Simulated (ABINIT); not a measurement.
Write the native input for ABINIT 10.8.3 (patched build) that does the following.

- Task: band structure
- Functional: rPW86PBE
- Potentials or basis: JTH PAW PBE v2.0
- Cutoff: 544 eV
- k mesh: 8 × 8 × 5
- Occupations: fermi-dirac, width 0.05 eV
- Spin: no spin polarisation
- Fine-grid cutoff: 1088.46 eV
- Exchange and correlation inside the PAW spheres: full angular mesh (pawxcdev 0, this build's default; the released program takes 1)

Crystal: HfS2.

```
CELL_PARAMETERS angstrom
3.63966 0.00000 0.00000
-1.81983 3.15204 0.00000
0.00000 0.00000 6.05556
ATOMIC_POSITIONS crystal
Hf 0.00000 0.00000 0.00000
S 0.33333 0.66667 0.23605
S 0.66667 0.33333 0.76395
```

The cell is a database's computed one.

One way to write it, as run:

run.abi

```
ndtset 2

pp_dirpath "./"
pseudos "Hf.GGA_PBE-JTH.xml, S.GGA_PBE-JTH.xml"

acell 3*1.0
rprim
     6.8779684858     0.0000000000     0.0000000000
    -3.4389842429     5.9564954351     0.0000000000
     0.0000000000     0.0000000000    11.4433545989
ntypat 2
znucl 72 16
natom 3
typat 1 2 2
xcart
     0.0000000000     0.0000000000     0.0000000000
    -0.0000000002     2.1013610942     1.4294031071
     1.8198320902     1.0506805469     4.6261593629 Angstrom

ecut 544.227725 eV
pawecutdg 40.0

ixc -144130

occopt 3
tsmear 0.00183747

nstep 100

iomode 3
prtwf 0
prteig 0
prtebands 0
prtden1 1

kptopt1 1
ngkpt1 8 8 5
nshiftk1 1
shiftk1 0.0 0.0 0.0
nband1 16
tolvrs1 1.0e-9

iscf2 -2
getden2 1
nband2 20
nbdbuf2 2
tolwfr2 1.0e-12
kptopt2 -7
ndivsm2 5
prteig2 1
prtvol2 -3
kptbounds2
     0.0000000000     0.0000000000     0.0000000000
     0.5000000000     0.0000000000     0.0000000000
     0.3333333333     0.3333333333     0.0000000000
     0.0000000000     0.0000000000     0.0000000000
     0.0000000000     0.0000000000     0.5000000000
     0.5000000000     0.0000000000     0.5000000000
     0.3333333333     0.3333333333     0.5000000000
     0.0000000000     0.0000000000     0.5000000000
```

Potentials or basis: JTH PAW PBE v2.0.

Command:

```console
$ abinit run.abi > log 2>&1
```

Results of the run:

```
Pressure                                              : 4.5 GPa
Largest force                                         : 0.430 eV/Å
Band gap on the k mesh                                : 1.26 eV, indirect (least direct gap 1.96 eV)
Band gap along the path                               : 1.24 eV, indirect (least direct gap 2.03 eV)
Valence electrons inside the program's atomic spheres : Hf 9.40; S 3.64
```

Caveat: the PAW data sets were made with another functional, which shifts forces and pressure a little; spin-orbit coupling is left out, which moves the levels of the heavy elements.

Run time: 92 s on 1 thread of Arm Neoverse V2 (shared host), peak memory 0.15 GiB.
